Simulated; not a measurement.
Zn2SeS (P-4m2) from a database structure, relaxed with r2SCAN. Space group P-4m2 (No. 115), tetragonal; conventional cell a = 3.909 Å, c = 5.523 Å, 21.10 Å³ an atom. Around Zn lie 2 S at 2.35 Å and 2 Se at 2.43 Å; around Se lie 4 Zn at 2.43 Å; around S lie 4 Zn at 2.35 Å.

The axes x, y and z are those of this cell:
```
CELL_PARAMETERS angstrom
3.90908 0.00000 0.00000
0.00000 3.90908 0.00000
0.00000 0.00000 5.52265
ATOMIC_POSITIONS crystal
Zn 0.50000 0.00000 0.76291
Zn 0.00000 0.50000 0.23709
Se 0.00000 0.00000 0.50000
S 0.50000 0.50000 0.00000
```

Unstrained: The PBE gap is direct at Γ: 1.616 eV. The r2SCAN gap is direct at Γ: 2.168 eV. The HSE06 gap is direct at Γ: 2.771 eV. Meshes: PBE 6×6×6, r2SCAN 6×6×6, HSE06 4×4×4. Strains are changes of length per length, and xy shears are angles. After each strain the atoms were relaxed again with r2SCAN within the symmetry that the strain leaves, so tilts or polar shifts that break it weren't tested; points keep the names that they have in the unstrained zone. No spin polarisation and no zero-point or thermal motion.

Q: Apply xy shear, engineering strain (angle) +0.58 %. How far does the gap move, against the unstrained cell?

A: PBE: the gap goes from 1.616 to 1.605 eV (-0.011 eV); with r2SCAN the top three valence levels at Γ, grouped 2+1 from the top over 64 meV, become 1+1+1 over 74 meV. r2SCAN: the gap goes from 2.168 to 2.157 eV (-0.011 eV). HSE06: the gap goes from 2.771 to 2.761 eV (-0.010 eV). The r2SCAN energy rises by 0.0 meV an atom.

Q: Estimate what isotropic +2.82 % on every length does to the gap.

A: PBE: the gap goes from 1.616 to 1.293 eV (-0.323 eV). r2SCAN: the gap goes from 2.168 to 1.829 eV (-0.339 eV). HSE06: the gap goes from 2.771 to 2.415 eV (-0.356 eV). The r2SCAN energy rises by 30.4 meV an atom.

Spin-orbit coupling is left out.

The meshes of the hybrids are coarse, so their gaps aren't converged to the digits shown.

The splittings at Γ are without spin-orbit coupling, which regroups them where it is of like size or larger.

Wall times with 4 atoms in the input: PBE single point (3 runs), 3.5 to 7.4 s each; r2SCAN single point (3 runs), 7.6 to 17 s each; HSE06 single point (3 runs), 41 to 93 s each. They ran on 4 threads of Arm Neoverse N1 or Arm Neoverse V2. Launch command of the longest: `dft run input.yaml --threads 4 --pin off --max-ram 3686MiB --backend cpu --events-out ev --progress --plain --runs-dir out`. The times give a sense of scale, and aren't a controlled comparison. The hosts were shared, and the program was a development build.
